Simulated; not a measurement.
One atom moved along a line in Ta2O5

The calculation used an electronic-structure code, DFT PBEsol, scalar-relativistic, plane waves, PAW. Settings: plane waves to 420 eV, k-mesh 8×8×4 (Γ-centred), Gaussian smearing 0.05 eV. Spin–orbit coupling is left out, which matters for the heavy elements here. No spin polarisation. Energies are free energies at this smearing, counted from the undisturbed cell; pressure is positive in compression.

Zero of the scan (relaxed at this level; it needn't be the usual structure):

```xyz
7
Lattice="3.8394 0.0000 -0.0274 0.0000 3.8598 0.0000 -1.8645 0.0000 6.5173" Properties=species:S:1:pos:R:3 pbc="T T T"
Ta    1.0046    0.0000    5.1450
Ta    0.9702    0.0000    1.3449
O     1.0078    1.9299    5.1900
O     0.9670    1.9299    1.3000
O    -0.9105    0.0000    5.6669
O     2.8853    0.0000    0.8230
O     0.9874    0.0000    3.2450
```

Atom 1 (Ta) is moved by x along the Cartesian unit vector (1.000, 0.000, 0.000); the cell and all other atoms stay fixed.

```csv
x (Å),ΔE (meV/cell),force along x on the moved atoms (eV/Å),pressure (GPa),gap on the mesh (eV)
-0.4500,2701.7,19.16,13.5,2.29
-0.3600,1350.7,11.35,7.8,2.35
-0.2700,583.2,6.08,3.9,2.37
-0.1800,197.4,2.78,1.6,2.36
-0.0900,38.8,0.95,0.4,2.27
0.0000,0.0,0.00,0.0,2.16
0.1800,195.8,-2.76,1.5,2.36
0.2700,579.6,-6.06,3.9,2.37
0.3600,1346.7,-11.36,7.7,2.35
0.4500,2702.4,-19.27,13.5,2.29
```

Timing: 10 of the runs behind this (PBEsol single point; inputs of 7 atoms) needed 3.7 to 20 s of wall time each (median 14 s), on 2 threads of AMD EPYC 9R45 (Zen 5) or Arm Neoverse V2. Launch command: `dft run input.yaml --threads 2 --pin off --max-ram 5120MiB --backend cpu --events-out ev --progress --plain --runs-dir out`. The hosts were shared, so the times are rough. The program was a development build.
